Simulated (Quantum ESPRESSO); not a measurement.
Wanted: an ASE script for a Quantum ESPRESSO 7.5 run.

```
Task                : single point
Functional          : PBEsol
Potentials or basis : GBRV 1.5 PBEsol
Cutoff              : 612 eV
Density cutoff      : 4898 eV
k mesh              : 9 × 9 × 9
Occupations         : fermi-dirac, width 0.05 eV
Spin                : no spin polarisation
Mixing beta         : 0.5
Most SCF iterations : 120
SCF threshold       : 4e-10 Ry
```

Crystal: TiRh.

```
Rh Ti
1.0
     3.11520    0.00000    0.00000
     0.00000    3.11520    0.00000
     0.00000    0.00000    3.11520
Rh Ti
1 1
Direct
  0.00000 0.00000 0.00000
  0.50000 0.50000 0.50000
```

The cell comes from a database or a generator and needn't be the stable form of this composition.

One way to write it, as run:

run.py

```python
import numpy as np
from ase.calculators.espresso import Espresso, EspressoProfile
from ase import Atoms

atoms = Atoms(['Rh', 'Ti'],
              cell=[[3.115202, 0.0, 0.0], [0.0, 3.115202, 0.0], [0.0, 0.0, 3.115202]],
              scaled_positions=[[0.0, 0.0, 0.0], [0.5, 0.5, 0.5]],
              pbc=True)

input_data = {
    'control': {'calculation': 'scf', 'prefix': 'pwscf', 'outdir': './tmp', 'tprnfor': True, 'tstress': True, 'disk_io': 'nowf'},
    'system': {'ecutwfc': 45.0, 'ecutrho': 360.0, 'nbnd': 21, 'occupations': 'smearing', 'smearing': 'fd', 'degauss': 0.00367493},
    'electrons': {'conv_thr': 4e-10, 'electron_maxstep': 120, 'mixing_beta': 0.5},
}
pseudopotentials = {'Ti': 'ti_pbesol_v1.4.uspp.F.UPF', 'Rh': 'rh_pbesol_v1.4.uspp.F.UPF'}
profile = EspressoProfile(command='mpirun -n 2 pw.x -nk 2', pseudo_dir='pseudo')
dft = Espresso(profile=profile, input_data=input_data, pseudopotentials=pseudopotentials, kpts=(9, 9, 9), koffset=(0, 0, 0))
atoms.calc = dft

print(f'energy {atoms.get_potential_energy():.8f} eV')
print('forces (eV/A)')
print(np.round(atoms.get_forces(), 6))
print('stress (eV/A^3, Voigt)')
print(np.round(atoms.get_stress(), 8))
print(f'Fermi level {dft.get_fermi_level():.4f} eV')
```

Potentials or basis: GBRV 1.5 PBEsol.

The run is started by

```sh
$ OMP_NUM_THREADS=1 python run.py
```

Results of the run:

| Quantity | Value |
| --- | --- |
| Pressure | -8.0 GPa |
| Band gap on the k mesh | none (metal or under the smearing width) |

Run time: 14 s on 2 MPI ranks on Arm Neoverse V1 (shared host), peak memory 0.28 GiB a rank.
